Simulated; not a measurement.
## ScF3: relaxation of cell and atoms with RPBE

Crystal: ScF3.

```xyz
4
Lattice="4.0125 0.0000 0.0000 0.0000 4.0125 0.0000 0.0000 0.0000 4.0125" Properties=species:S:1:pos:R:3 pbc="T T T"
Sc    0.0000    0.0000    0.0000
F     0.0000    0.0000    2.0062
F     0.0000    2.0062    0.0000
F     2.0062    0.0000    0.0000
```

```json
{"Program": "unnamed code", "Task": "relaxation of cell and atoms", "Functional": "RPBE", "Potentials or basis": "built-in PAW", "Cutoff": "420 eV (not typed: the program's choice for these potentials)", "k mesh": "7 × 7 × 7", "Occupations": "fermi-dirac, width 0.05 eV", "Spin": "no spin polarisation"}
```

| Item | Value |
| --- | --- |
| Relaxed volume | 17.30 Å³/atom |
| Relaxed cell | a = 4.106 Å, b = 4.106 Å, c = 4.106 Å, α = 90.00°, β = 90.00°, γ = 90.00° |
| Space group after relaxing (to 0.05 Å) | Pm-3m (No. 221) |
| Energy gained by relaxing | 22.4 meV/atom |
| Ionic steps | 8 |
| Pressure after relaxing | 0.0 GPa |
| Band gap on the k mesh | 6.06 eV, indirect (least direct gap 6.53 eV) |

The path:
| step | energy change (eV) | largest force (eV/Å) | volume (Å³) |
| --- | --- | --- | --- |
| 1 | 0.0000 | 0.0000 | 64.60 |
| 2 | -0.0667 | 0.0000 | 67.50 |
| 3 | -0.0705 | 0.0000 | 68.68 |
| 4 | -0.0703 | 0.0000 | 68.76 |
| 5 | -0.0886 | 0.0000 | 68.76 |
| 6 | -0.0883 | 0.0000 | 69.16 |
| 7 | -0.0881 | 0.0000 | 69.21 |
| 8 | -0.0894 | 0.0000 | 69.21 |

Final structure:
```cif
data_structure
_symmetry_space_group_name_H-M 'P 1'
_symmetry_Int_Tables_number 1
_cell_length_a 4.1057
_cell_length_b 4.1057
_cell_length_c 4.1057
_cell_angle_alpha 90.000
_cell_angle_beta 90.000
_cell_angle_gamma 90.000
_cell_volume 69.21
loop_
_atom_site_label
_atom_site_type_symbol
_atom_site_fract_x
_atom_site_fract_y
_atom_site_fract_z
_atom_site_occupancy
Sc1 Sc 0.00000 0.00000 0.00000 1
F1 F 0.00000 0.00000 0.50000 1
F2 F 0.00000 0.50000 0.00000 1
F3 F 0.50000 0.00000 0.00000 1
```

Levels at points of the mesh, in eV from the valence-band top:
```tsv
k point	band 14	band 15	band 16	band 17	band 18	band 19
(0.00, 0.00, 0.00)	-0.47	-0.47	-0.47	6.06	6.06	6.06
```

Wall time 11 s on 2 threads of Intel(R) Xeon(R) Processor @ 2.70GHz (shared host), peak memory 0.37 GiB.

Caveat: odd divisions of the mesh miss points on the zone boundary, where band edges often lie, so the gap on the mesh can be too wide; the plane-wave basis is chosen anew once the cell has moved, so the energies of steps on either side of that aren't comparable; the pressure holds a Pulay correction of +0.4 GPa for the finite cutoff; the PAW data sets come from PBE, with cores solved anew for the run's functional, which leaves a small shift of forces and pressure. Expect the measured gap to be larger: semilocal functionals such as RPBE lack the derivative discontinuity.
